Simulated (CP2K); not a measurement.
**GaAs under changes of volume**

One of the cells (19.890 Å³/atom); the others are scaled copies at fixed shape and fractional positions:

```
CELL_PARAMETERS angstrom
2.67506 0.00000 0.00000
0.00000 5.26948 0.00000
0.00000 0.00000 2.82210
ATOMIC_POSITIONS crystal
As 0.00000 0.00000 0.00061
Ga 0.00000 0.50000 0.64939
```

Measurements of this composition are mostly on another form, of space group No. 216.

| Quantity | Value |
| --- | --- |
| Program | CP2K 2026.2 |
| Functional | PBE |
| Potentials or basis | POTENTIAL_UZH As GTH-PBE-q5, Ga GTH-PBE-q13; TZVP-MOLOPT-PBE-GTH basis |
| Density cutoff | 6123 eV |
| k mesh | 10 × 5 × 9 |
| Occupations | fermi-dirac, width 0.05 eV |
| Spin | no spin polarisation |

```csv
volume (Å³/atom),energy over the lowest point (meV/atom),pressure (GPa)
18.697,?,?
19.095,7.94,3.2
19.493,1.74,1.7
19.890,0.00,0.4
20.288,0.41,-0.8
20.686,3.65,-1.8
21.084,9.41,-2.8
```

What does the run at 18.697 Å³/atom give?

Energy over the lowest point 18.03 meV/atom; pressure 4.9 GPa.

Worked out: A Birch-Murnaghan fit of order 3 (a polynomial in V^(-2/3)) to the other rows has its minimum at 19.98 Å³/atom with B0 = V·E''(V) = 59 GPa and B' = 6.8 at fixed shape and positions, which overstates the stiffness. It gives 17.85 meV/atom at 18.697 Å³/atom, against the run's 18.03, and -dE/dV = 4.9 GPa, against 4.9.

Energies are extrapolated to zero smearing.

Caveats: the basis of atomic orbitals isn't converged, which shifts pressures, moduli and gaps.

Timing: 7 timed runs behind this (PBE single point; inputs of 2 atoms) took 55 to 89 s of wall time each (median 67 s), on one thread of Arm Neoverse N1. Launch command: `OMP_NUM_THREADS=1 cp2k.psmp -i gaas_eos.inp -o gaas_eos.out`. The hosts were shared with other jobs, which can slow a run.
